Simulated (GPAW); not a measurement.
GaP:

```
CELL_PARAMETERS angstrom
3.84172 0.00000 0.00000
-1.92086 3.32703 0.00000
0.00000 0.00000 6.33293
ATOMIC_POSITIONS crystal
Ga 0.33333 0.66667 0.00005
Ga 0.66667 0.33333 0.50005
P 0.33333 0.66667 0.37395
P 0.66667 0.33333 0.87395
```

Measurements of this composition are mostly on another form, of space group No. 216.

* Program: GPAW 26.7.0
* Task: relaxation of cell and atoms
* Functional: BP86
* Potentials or basis: PAW data sets generated in the run's folder for this functional
* Cutoff: 600 eV
* Basis: pw
* k mesh: 6 × 6 × 3
* Occupations: fermi-dirac, width 0.05 eV
* Spin: no spin polarisation

At the start: pressure 4.9 GPa; volume 20.24 Å³/atom.

Question: Where does the relaxation end?

Answer: Over 3 steps the energy falls by 16.7 meV/atom and the volume is 21.32 Å³/atom (+5.3 %); space group P6_3mc (No. 186, to 0.05 Å).

Step by step:
| step | energy change (eV) | largest force (eV/Å) | pressure (GPa) | volume (Å³) |
| --- | --- | --- | --- | --- |
| 1 | 0.0000 | 0.0150 | 4.87 | 80.94 |
| 2 | -0.0152 | 0.0076 | 4.22 | 81.48 |
| 3 | -0.0667 | 0.0254 | 0.27 | 85.26 |

Final structure:
```
CELL_PARAMETERS angstrom
3.90903 0.00000 0.00000
-1.95452 3.38532 0.00000
0.00000 0.00000 6.44297
ATOMIC_POSITIONS crystal
Ga 0.33333 0.66667 0.00022
Ga 0.66667 0.33333 0.50022
P 0.33333 0.66667 0.37378
P 0.66667 0.33333 0.87378
```

Caveat: the data sets keep Ga 3d, Li 1s and Be 1s frozen, and some such compounds lay over 1.5 % in volume off other programs; the real-space grid changes only in steps as the cell moves; an odd mesh through Γ misses points on the zone boundary, where band edges often lie.

The BP86 cell relaxation behind this (4 atoms in its input) needed 57 s (wall time) on one thread of Arm Neoverse V1. The host was shared with other jobs, which can slow a run.
